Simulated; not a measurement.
**Run, BaGeP2O8**

input.yaml

```yaml
crystal:
  lattice:
    - [4.026592, 2.565271, 0.0]
    - [4.026592, -2.565271, 0.0]
    - [0.673398, 0.0, -7.768824]
  atoms:
    - { symbol: Ge, position: [0.0, 0.0, 0.0] }
    - { symbol: Ba, position: [0.0, 0.0, 0.5] }
    - { symbol: P, position: [0.36962, 0.36962, 0.80495] }
    - { symbol: P, position: [0.63038, 0.63038, 0.19505] }
    - { symbol: O, position: [0.2314, 0.2314, 0.9527] }
    - { symbol: O, position: [0.7686, 0.7686, 0.0473] }
    - { symbol: O, position: [0.3175, 0.3175, 0.6172] }
    - { symbol: O, position: [0.6825, 0.6825, 0.3828] }
    - { symbol: O, position: [0.7288, 0.2294, 0.826] }
    - { symbol: O, position: [0.7706, 0.2712, 0.174] }
    - { symbol: O, position: [0.2712, 0.7706, 0.174] }
    - { symbol: O, position: [0.2294, 0.7288, 0.826] }
  symmetry: { tolerance: 0.0003 }
kpoints:
  mp_grid: { grid: [6, 6, 3], shift: [0, 0, 0] }
  band_path:
    path:
      - [0.0, 0.0, 0.0]
      - [0.35223087, -0.35223087, 0.0]
      - [-0.35223087, -0.64776913, 0.0]
      - [-0.5, -0.5, 0.0]
      - [0.0, 0.0, 0.0]
      - [-0.5, -0.5, -0.5]
      - [-0.3431137, -0.6568863, -0.5]
      - [0.3431137, -0.3431137, -0.5]
      - [0.0, 0.0, -0.5]
      - [0.0, 0.0, 0.0]
      - [0.0, -0.5, -0.5]
    npoints: 6
magnetization:
  spin_polarized: false
scf:
  occupations: { method: methfessel_paxton, width: 0.1192 }
  lower_state_search: "off"
  max_iter: 200
hamiltonian:
  pseudopotentials: { kind: paw }
  xc: r2scan
basis:
  ecutwfc: 500
  fft_grid_basis: typed
output:
  forces: true
  stress: true
  eigenvalues: true
  bader: true
  populations: true
  elf: true
  write_potential: true
  volumetric_format: npy
  dos:
    e_range: [-12, 8]
    de: 0.05
    projected: { site_lists: { Ba: [Ba], Ge: [Ge], O: [O], P: [P] } }
checkpoint:
  read: saved_state
```

The saved state is an earlier solution for the same cell, perhaps on another mesh. 

Excerpt of what it printed:

```
Pseudopotentials: kind: paw
Pseudopotential: Ge, paw, valence charge 14, recommended cutoff 500 eV (meta_gga), Ge.paw
Pseudopotential: Ba, paw, valence charge 10, recommended cutoff 500 eV (meta_gga), Ba.paw
Pseudopotential: P, paw, valence charge 5, recommended cutoff 500 eV (meta_gga), P.paw
Pseudopotential: O, paw, valence charge 6, recommended cutoff 500 eV (meta_gga), O.paw
Functional definition: r2SCAN
  exchange = r2scan_x(k0 = k0, k1 = k1, a1 = a1)
  correlation = r2scan_c
Crystal: 12 atoms, lattice volume = 160.493 Å³
Basis set: ecut = 500 eV, 4073 PW (Γ), exchange–correlation on 144×144×240 points (64 copies of the dense FFT grid, shifted against one another)
Bands: 53, of which v1, the nominal top of the filled ones, is band 41 counted from 1 (40 counted from 0)
Symmetry: 4 space group operations
Space group: C2/m (ITA 12), of the structure as read, at distance tolerance 1.6e-3 Å
k-points: 34 of 108
Initial density: read from a saved state, or passed on in memory by an earlier SCF of this step, an earlier step, the calling program or the single point that the run made first
Functional: x = r2scan, c = r2scan; τ floored in thin density (d = 2e-4 eV/Å³)
SCF iter   1: F=—  Δρ=9.86e-4  dr2=1.00e-3  dr2_τ=9.53e-4
SCF iter   2: F=—  S|Δr|=    0.00e0  Δρ=4.84e-4  dr2=1.25e-4  dr2_τ=1.83e-4
SCF iter   3: F=—  S|Δr|=    0.00e0  Δρ=2.11e-4  dr2=3.36e-5  dr2_τ=3.48e-5
SCF iter   4: F=—  S|Δr|=    0.00e0  Δρ=3.28e-5  dr2=1.62e-6  dr2_τ=2.23e-7
SCF iter   5: F=—  S|Δr|=    0.00e0  Δρ=1.88e-5  dr2=4.42e-7  dr2_τ=9.95e-8
SCF iter   6: F=-16344.1485 eV  S|Δr|=    0.00e0  Δρ=4.34e-6  dr2=2.29e-8  dr2_τ=5.34e-9
Free energy (F): -16344.1485 eV
Harris-Foulkes:  -16344.1485 eV  (|F-HF|=2.15e-8)
Internal energy: -16344.1485 eV  (E = F + TS)
E sigma→0 (E₀):  -16344.1485 eV
Fermi energy:    7.3613 eV
--- Per-component energies (eV) ---
  E_band       = -433.2714
  E_kinetic    = 1862.2812
  E_local      = -7762.6682  (includes V_loc(G=0)·N_el)
  E_nonlocal   = 922.2451
  E_hartree    = 3182.2300
  E_xc         = -935.0293
  E_vxc        = -1201.4524  (∫ρ·V_xc dr)
  E_paw        = -9729.5541  (= ΣΔE_a)
  E_vpaw       = -692.1700  (= ΣTr[D̂ρ^β])
  E_aug_tail   = 0.0084  (compensation charges beyond the density's cutoff)
  E_vtau       = 74.0200  (kinetic-family band-sum trace: ∫τ·v_τ [+ j·A + Jᵃ·Aᵃ] dr)
  E_ewald      = -3882.2091
  E_core_change = -1.4526  (= ΣΔE_core)
  E_smearing   = 0.0000  (= −TS)
--- Forces (eV/Å), atoms counted from 1 ---
  atom   1  Ge     0.0000     0.0000     0.0000
  atom   2  Ba     0.0000     0.0000     0.0000
  atom   3  P     -0.4780     0.0000     0.9383
  atom   4  P      0.4780     0.0000    -0.9383
  atom   5  O     -0.2515     0.0000     0.4542
  atom   6  O      0.2515     0.0000    -0.4542
  atom   7  O      0.6982     0.0000    -1.8169
  atom   8  O     -0.6982     0.0000     1.8169
  atom   9  O     -0.1314    -0.5336     0.2258
  atom  10  O      0.1314    -0.5336    -0.2258
  atom  11  O      0.1314     0.5336    -0.2258
  atom  12  O     -0.1314     0.5336     0.2258
--- Stress (GPa, compression-positive) ---
       -4.6586       0.0000       1.9382
        0.0000      -4.0496       0.0000
        1.9382       0.0000      -7.1973
  P = ⅓ Tr σ = -5.3019 GPa (-53.019 kbar)
--- Löwdin populations: 12 sites ---
  site symbol       q [e]
     0     Ge     12.3432
     1     Ba      8.2008
     2      P      2.7915
     3      P      2.7915
     4      O      6.7883
     5      O      6.7883
     6      O      6.9601
     7      O      6.9601
     8      O      6.8326
     9      O      6.8326
    10      O      6.8326
    11      O      6.8326
  spilling = 0.0128 (of n_electrons = 82.0000)
--- Bader charges: 12 sites ---
  site symbol  charge [e]  shift [e]
     0     Ge      2.6916     0.0227
     1     Ba      1.7177     0.0000
     2      P      3.8445     0.0067
     3      P      3.8445     0.0067
     4      O     -1.4955     0.0020
     5      O     -1.4955     0.0020
     6      O     -1.5495     0.0020
     7      O     -1.5495     0.0020
     8      O     -1.5021     0.0023
     9      O     -1.5021     0.0023
    10      O     -1.5021     0.0023
    11      O     -1.5021     0.0023
```

Origin: a database entry at a rescaled volume. Caveats: atoms or cell far from equilibrium.

Cost: the run behind this (12 atoms in its input) took 3.1 min on one thread (processor not recorded). The program was a development build.
